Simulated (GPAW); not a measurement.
# NbRu (P4/mmm) in GPAW: a series of runs, part 3 of 3

GPAW 26.7.0.

## (6) Relaxation of cell and atoms, PBEsol+D4

Input file run.py:

```python
from ase import Atoms
from ase.calculators.mixing import SumCalculator
from ase.filters import FrechetCellFilter
from ase.io import write
from ase.optimize import BFGS
from dftd4.ase import DFTD4
from gpaw import GPAW, PW, setup_paths

setup_paths.insert(0, '.')

atoms = Atoms(['Ru', 'Nb'],
              cell=[[3.0, 0.0, 0.0],
                    [0.0, 3.0, 0.0],
                    [0.0, 0.0, 3.38]],
              scaled_positions=[[0.5, 0.5, 0.5],
                                [0.0, 0.0, 0.0]],
              pbc=True)

calc = GPAW(mode=PW(600),
            xc='PBEsol',
            kpts={'size': (8, 8, 7), 'gamma': True},
            occupations={'name': 'fermi-dirac', 'width': 0.05},
            nbands=28,
            convergence={'density': 1e-05, 'forces': 0.0001},
            maxiter=150,
            txt='gpaw.txt')
atoms.calc = SumCalculator([calc, DFTD4(method='pbesol')])
opt = BFGS(FrechetCellFilter(atoms), trajectory='relax.traj', logfile='-')
done = opt.run(fmax=0.02, steps=60)
calc.write('gs.gpw')
write('result.traj', atoms)
print('Converged:', done)
print('Cell:', atoms.cell.cellpar().round(4))
print('Volume:', round(atoms.get_volume(), 4))
print(atoms.get_scaled_positions().round(5))
```

Potentials or basis: PAW data sets generated in the run's folder for this functional, pw.

On the command line:

```console
$ gpaw-setup -f PBEsol Nb Ru
$ OMP_NUM_THREADS=1 python run.py
```

gpaw.txt:

```text
__  _  _
 | _ |_)|_||  |
 |__||  | ||/\| - 26.7.0

Input parameters:
  mode=PW(ecut=600.0),
  convergence={'density': 1e-05, 'forces': 0.0001},
  kpts=MonkhorstPack(size=(8, 8, 7), gamma=True),
  maxiter=150,
  nbands=28,
  occupations=Occupations(name='fermi-dirac', width=0.05),
  xc=XC(name='PBEsol')

Diagonalizing LCAO Hamiltonian
Converting LCAO to pw mode
   .------.
  /|      |
 * |      |
 | | Ru   |
 | .------.
 |/      /
 Nb-----*

Atoms  # Å, Bohr magnetons
|   | symbol |        x |        y |        z |    initial magnetic moments |
|---|--------|----------|----------|----------|-----------------------------|
| 0 |     Ru | 1.500000 | 1.500000 | 1.690000 | ( 0.0000,  0.0000,  0.0000) |
| 1 |     Nb | 0.000000 | 0.000000 | 0.000000 | ( 0.0000,  0.0000,  0.0000) |

Unit cell  # Å
| periodic |        x |        y |        z |  lengths |    angles |
|----------|----------|----------|----------|----------|-----------|
|      yes | 3.000000 | 0.000000 | 0.000000 | 3.000000 | 90.000000 |
|      yes | 0.000000 | 3.000000 | 0.000000 | 3.000000 | 90.000000 |
|      yes | 0.000000 | 0.000000 | 3.380000 | 3.380000 | 90.000000 |

Number of symmetries: 16
Symmetry operations  # r_c * U_cc + t_c -> r_c
|    | kind |            matrix            |
|----|------|------------------------------|
|  0 |  E   |  1, 0, 0,  0, 1, 0,  0, 0, 1 |
|  1 |  σ   |  1, 0, 0,  0, 1, 0,  0, 0,-1 |
|  2 |  σ   |  1, 0, 0,  0,-1, 0,  0, 0, 1 |
|  3 |  C2  |  1, 0, 0,  0,-1, 0,  0, 0,-1 |
|  4 |  σ   |  0, 1, 0,  1, 0, 0,  0, 0, 1 |
|  5 |  C2  |  0, 1, 0,  1, 0, 0,  0, 0,-1 |
|  6 |  C4  |  0, 1, 0, -1, 0, 0,  0, 0, 1 |
|  7 |  S4  |  0, 1, 0, -1, 0, 0,  0, 0,-1 |
|  8 |  C4  |  0,-1, 0,  1, 0, 0,  0, 0, 1 |
[... 203 lines left out ...]
Stress tensor  # eV/Ang^3
|         x |         y |         z |
|-----------|-----------|-----------|
| -0.018982 |  0.000000 |  0.000000 |
|  0.000000 | -0.018982 |  0.000000 |
|  0.000000 |  0.000000 | -0.024369 |

Forces  # eV/Ang
|       x |       y |       z |
|---------|---------|---------|
| 0.00000 | 0.00000 | 0.00000 |  # Ru   0
| 0.00000 | 0.00000 | 0.00000 |  # Nb   1

Interpolating wave functions to new cell

            Ru

       Nb

Atoms  # Å, Bohr magnetons
|   | symbol |         x |         y |        z |    initial magnetic moments |
|---|--------|-----------|-----------|----------|-----------------------------|
| 0 |     Ru |  1.500596 |  1.500596 | 1.691653 | ( 0.0000,  0.0000,  0.0000) |
| 1 |     Nb | -0.000000 | -0.000000 | 0.000000 | ( 0.0000,  0.0000,  0.0000) |

Unit cell  # Å
| periodic |         x |         y |         z |  lengths |    angles |
|----------|-----------|-----------|-----------|----------|-----------|
|      yes |  3.001192 |  0.000000 | -0.000000 | 3.001192 | 90.000000 |
|      yes |  0.000000 |  3.001192 | -0.000000 | 3.001192 | 90.000000 |
|      yes | -0.000000 | -0.000000 |  3.383305 | 3.383305 | 90.000000 |
[... 213 lines left out ...]
Stress tensor  # eV/Ang^3
|         x |         y |         z |
|-----------|-----------|-----------|
| -0.016288 |  0.000000 |  0.000000 |
|  0.000000 | -0.016288 |  0.000000 |
|  0.000000 |  0.000000 | -0.020894 |

Forces  # eV/Ang
|        x |        y |       z |
|----------|----------|---------|
|  0.00000 |  0.00000 | 0.00000 |  # Ru   0
| -0.00000 | -0.00000 | 0.00000 |  # Nb   1

Interpolating wave functions to new cell

            Ru

       Nb

Atoms  # Å, Bohr magnetons
|   | symbol |         x |        y |         z |    initial magnetic moments |
|---|--------|-----------|----------|-----------|-----------------------------|
| 0 |     Ru |  1.501012 | 1.501012 |  1.694027 | ( 0.0000,  0.0000,  0.0000) |
| 1 |     Nb | -0.000000 | 0.000000 | -0.000000 | ( 0.0000,  0.0000,  0.0000) |

Unit cell  # Å
| periodic |         x |         y |         z |  lengths |    angles |
|----------|-----------|-----------|-----------|----------|-----------|
|      yes |  3.002024 | -0.000000 |  0.000000 | 3.002024 | 90.000000 |
|      yes | -0.000000 |  3.002024 | -0.000000 | 3.002024 | 90.000000 |
|      yes | -0.000000 | -0.000000 |  3.388054 | 3.388054 | 90.000000 |
[... 214 lines left out ...]
Stress tensor  # eV/Ang^3
|         x |         y |         z |
|-----------|-----------|-----------|
| -0.013507 | -0.000000 |  0.000000 |
| -0.000000 | -0.013507 |  0.000000 |
|  0.000000 |  0.000000 | -0.016675 |

Forces  # eV/Ang
|        x |        y |       z |
|----------|----------|---------|
|  0.00000 | -0.00000 | 0.00000 |  # Ru   0
| -0.00000 |  0.00000 | 0.00000 |  # Nb   1

Interpolating wave functions to new cell

            Ru

       Nb

Atoms  # Å, Bohr magnetons
|   | symbol |        x |        y |         z |    initial magnetic moments |
|---|--------|----------|----------|-----------|-----------------------------|
| 0 |     Ru | 1.500799 | 1.500799 |  1.694758 | ( 0.0000,  0.0000,  0.0000) |
| 1 |     Nb | 0.000000 | 0.000000 | -0.000000 | ( 0.0000,  0.0000,  0.0000) |

Unit cell  # Å
| periodic |         x |         y |         z |  lengths |    angles |
|----------|-----------|-----------|-----------|----------|-----------|
|      yes |  3.001598 |  0.000000 |  0.000000 | 3.001598 | 90.000000 |
|      yes |  0.000000 |  3.001598 | -0.000000 | 3.001598 | 90.000000 |
|      yes | -0.000000 | -0.000000 |  3.389515 | 3.389515 | 90.000000 |
[... 156 lines left out ...]
SCF iterations
|iter     | |      energy | eigst |  dens |force |
|---------|-|-------------|-------|-------|------|
|iter:   1| |  -21.844692 | -4.05 |       |      |
|iter:   2| |  -21.844690 | -7.05 | -3.68 |      |
|iter:   3| |  -21.844694c| -7.26 | -3.73 |      |
|iter:   4| |  -21.844693c| -7.46c| -3.99 |      |
|iter:   5| |  -21.844694c| -7.60c| -4.54 |      |
|iter:   6| |  -21.844694c| -8.24c| -4.86 |      |
|iter:   7| |  -21.844694c| -8.99c| -5.59c|      |
|iter:   8| |  -21.844694c|-10.00c| -6.25c|-25.63c|

Converged in 8 steps
Energy contributions relative to reference atoms: (reference = -227030.650744)

Energy contributions:
  Kinetic:          -1.513830
  Coulomb:          -6.195065
  Zero:             -0.299274
  External:          0.000000
  Xc:              -13.828369
  Entropy:          -0.016310
  Spinorbit:         0.000000
  ----------------------------
  Free energy:     -21.852849
  Extrapolated:    -21.844694
[... 31 lines left out ...]
Stress tensor  # eV/Ang^3
|         x |         y |         z |
|-----------|-----------|-----------|
| -0.013485 |  0.000000 |  0.000000 |
|  0.000000 | -0.013485 |  0.000000 |
|  0.000000 |  0.000000 | -0.015954 |

Forces  # eV/Ang
|       x |       y |       z |
|---------|---------|---------|
| 0.00000 | 0.00000 | 0.00000 |  # Ru   0
| 0.00000 | 0.00000 | 0.00000 |  # Nb   1

Interpolating wave functions to new cell

            Ru

       Nb

Atoms  # Å, Bohr magnetons
|   | symbol |         x |         y |         z |    initial magnetic moments |
|---|--------|-----------|-----------|-----------|-----------------------------|
| 0 |     Ru |  1.499781 |  1.499781 |  1.696682 | ( 0.0000,  0.0000,  0.0000) |
| 1 |     Nb | -0.000000 | -0.000000 | -0.000000 | ( 0.0000,  0.0000,  0.0000) |

Unit cell  # Å
| periodic |         x |         y |         z |  lengths |    angles |
|----------|-----------|-----------|-----------|----------|-----------|
|      yes |  2.999563 | -0.000000 | -0.000000 | 2.999563 | 90.000000 |
|      yes |  0.000000 |  2.999563 | -0.000000 | 2.999563 | 90.000000 |
|      yes | -0.000000 | -0.000000 |  3.393364 | 3.393364 | 90.000000 |
[... 214 lines left out ...]
Stress tensor  # eV/Ang^3
|         x |         y |         z |
|-----------|-----------|-----------|
| -0.014541 |  0.000000 |  0.000000 |
|  0.000000 | -0.014541 |  0.000000 |
|  0.000000 |  0.000000 | -0.014811 |

Forces  # eV/Ang
|       x |        y |       z |
|---------|----------|---------|
| 0.00000 |  0.00000 | 0.00000 |  # Ru   0
| 0.00000 | -0.00000 | 0.00000 |  # Nb   1

# Writing to gs.gpw (mode='')
```

It took 1.9 min on 1 thread of Arm Neoverse V2, shared host; peak memory 0.26 GiB.

What came out:

```
Free energy                            : -22.3531 eV
Relaxed volume                         : 15.27 Å³/atom
Relaxed cell                           : a = 3.000 Å, b = 3.000 Å, c = 3.393 Å, α = 90.00°, β = 90.00°, γ = 90.00°
Space group after relaxing (to 0.05 Å) : P4/mmm (No. 123)
Energy gained by relaxing              : 0.3 meV/atom
Ionic steps                            : 5
Pressure after relaxing                : -0.1 GPa
Band gap on the k mesh                 : none (metal or under the smearing width)
Dispersion energy per atom             : -0.250 eV
```

Step by step:
```tsv
step	energy change (eV)	largest force (eV/Å)	pressure (GPa)	volume (Å³)
1	0.0000	0.0000	0.87	30.42
2	-0.0003	0.0000	0.41	30.47
3	-0.0005	0.0000	-0.11	30.53
4	-0.0005	0.0000	-0.15	30.54
5	-0.0006	0.0000	-0.10	30.53
```

Final structure:
```
CELL_PARAMETERS angstrom
2.99956 0.00000 0.00000
0.00000 2.99956 0.00000
0.00000 0.00000 3.39336
ATOMIC_POSITIONS crystal
Ru 0.50000 0.50000 0.50000
Nb 0.00000 0.00000 0.00000
```

Caveat: the real-space grid changes only in steps as the cell moves; pairwise dispersion overbinds metals, which lowers pressure and volume.

## (7) The reference run

An earlier run on the cell as given: functional PBEsol; potentials or basis PAW data sets generated in the run's folder for this functional; cutoff 600 eV; basis pw; k mesh 9 × 9 × 8; occupations fermi-dirac, width 0.05 eV; no spin polarisation.

- Pressure: 3.7 GPa
- Band gap on the k mesh: none (metal or under the smearing width)

## (8) Summary

| task | level | cell | k mesh | optimizer | fmax | max steps | convergence | gap on the mesh (eV) | pressure (GPa) | relaxed volume (Å³/atom) |
| --- | --- | --- | --- | --- | --- | --- | --- | --- | --- | --- |
| relaxation of cell and atoms | PBEsol | relaxed | 8 × 8 × 7 | BFGS | 0.02 eV/Å | 60 | density=1e-05 forces=0.0001 | none | -0.1 | 15.41 |
| relaxation of cell and atoms | PBEsol+D3 | relaxed | 8 × 8 × 7 | BFGS | 0.02 eV/Å | 60 | density=1e-05 forces=0.0001 | none | 0.1 | 15.04 |
| relaxation of cell and atoms | PBEsol+D3(BJ) | relaxed | 8 × 8 × 7 | BFGS | 0.02 eV/Å | 60 | density=1e-05 forces=0.0001 | none | 0.0 | 14.98 |
| relaxation of cell and atoms | PBEsol+D3(BJ)+ATM | relaxed | 8 × 8 × 7 | BFGS | 0.02 eV/Å | 60 | density=1e-05 forces=0.0001 | none | 0.0 | 15.07 |
| relaxation of cell and atoms | PBEsol+D4 | relaxed | 8 × 8 × 7 | BFGS | 0.02 eV/Å | 60 | density=1e-05 forces=0.0001 | none | -0.1 | 15.27 |
| single point | PBEsol | as given | 9 × 9 × 8 | - | - | - | - | none | 3.7 | - |

Alike in all rows: potentials or basis PAW data sets generated in the run's folder for this functional, pw; no spin polarisation; cutoff (eV) 600; smearing fermi-dirac 0.05 eV.

Caveats: the real-space grid changes only in steps as the cell moves (some runs); pairwise dispersion overbinds metals, which lowers pressure and volume (some runs).

Absolute energies hang on the potentials; compare differences alone.
